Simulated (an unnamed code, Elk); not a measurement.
## RbCl: Kohn–Sham core eigenvalues

```xyz
2
Lattice="0.0000 3.2740 3.2740 3.2740 0.0000 3.2740 3.2740 3.2740 0.0000" Properties=species:S:1:pos:R:3 pbc="T T T"
Rb    0.0000    0.0000    0.0000
Cl    3.2740    3.2740    3.2740
```

Atom numbers follow the list: Rb1, Cl2.

The cell is COD entry 8103714, as deposited and not checked against the literature; nothing was relaxed. It differs from other determinations.

Theory: DFT, PBE, all-electron APW+lo, Dirac cores, scalar-relativistic bands (Elk 11.2.3 with local patches).

Settings: a Γ-centred 6×6×6 k mesh, Fermi–Dirac smearing of 0.0272 eV, R·Kmax = 8 on the mean sphere radius, lmax = 10, no spin polarisation; local orbitals for empty d or f shells were added to the species files; the unnamed code's LAPW agrees with Elk's plain run of this crystal within 0.15 eV in the gap (where the two part, Elk's levels and gaps are left out).

Levels are Kohn–Sham eigenvalues in eV below the valence-band top. Cores are solved by the Dirac equation on point nuclei, without Breit or QED terms; the bands are scalar-relativistic. These are initial-state values: measured binding energies are usually larger (except deep s levels of the heaviest atoms), while splittings and shifts carry over better.

Cl2 (sphere radius 2.20 bohr, 15.69 e inside): 1s 2741.4, 2s 243.12, 2p1/2 183.17, 2p3/2 181.48

(1) List the core levels of Rb1.

(2) What are the spin–orbit splittings of the core shells of Cl2?

Answers

(1) 1s 15020.0, 2s 1999.09, 2p1/2 1812.36, 2p3/2 1751.58, 3s 289.78, 3p1/2 222.88, 3p3/2 213.75, 3d3/2 96.75, 3d5/2 95.20.

(2) 2p 1.7 eV.

Wall time of the runs with 2 atoms in the input: unnamed code, 13 s on one thread of Intel Xeon Platinum 8259CL (Skylake/Cascade Lake). The hosts were shared with other jobs. The unnamed code was a development build.
